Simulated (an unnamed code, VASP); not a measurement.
HfC: VASP and the unnamed code over several settings

```
Hf C
1.0
     0.00000    2.30940    2.30940
     2.30940    0.00000    2.30940
     2.30940    2.30940    0.00000
Hf C
1 1
Cartesian
  2.3094 2.3094 2.3094
  0.0000 0.0000 0.0000
```

Single points on this cell with VASP 6.6.1 and the unnamed code. Each row is one pair of runs. Alike in all rows: spin: off; k mesh: 10 × 10 × 10; smearing: fermi-dirac, width 0.05 eV.

```csv
level,"VASP's potentials, cutoff","unnamed code's potentials, cutoff","gap on the k mesh at the Fermi level (eV), VASP","gap on the k mesh at the Fermi level (eV), the unnamed code","pressure (GPa), VASP","pressure (GPa), the unnamed code"
PBE,"VASP PAW PBE potentials, release 64 (Hf_pv, C), 520 eV","unnamed-code PAW, 420 eV",none,none,4.6,5.2
r2SCAN,"VASP PAW PBE potentials, release 64 (Hf_pv, C), 520 eV","unnamed-code PAW, 500 eV",none,?,2.6,?
LDA,"VASP PAW LDA potentials, release 64 (Hf_pv, C), 520 eV","unnamed-code PAW, 420 eV",none,none,-7.0,-7.4
```

**Question.** Fill in what the unnamed code gave in row 2.

**Answer.** gap on the k mesh at the Fermi level (eV): none; pressure (GPa): 3.6.

A gap of «none» marks a metal or a gap that the smearing closes.

Caveats: the PAW data sets were made with another functional, which shifts forces and pressure a little (VASP); the PAW data sets come from PBE, with cores solved anew for the run's functional, which leaves a small shift of forces and pressure (unnamed code).

Wall times: PBE single point in the unnamed code, 0.91 s on 2 threads. Between them, the runs used 1 to 2 threads of various AMD EPYC, Arm Neoverse and Intel Xeon processors. Each time covers all that its run computed. The hosts were shared, so the times are rough. The unnamed code was a development build.
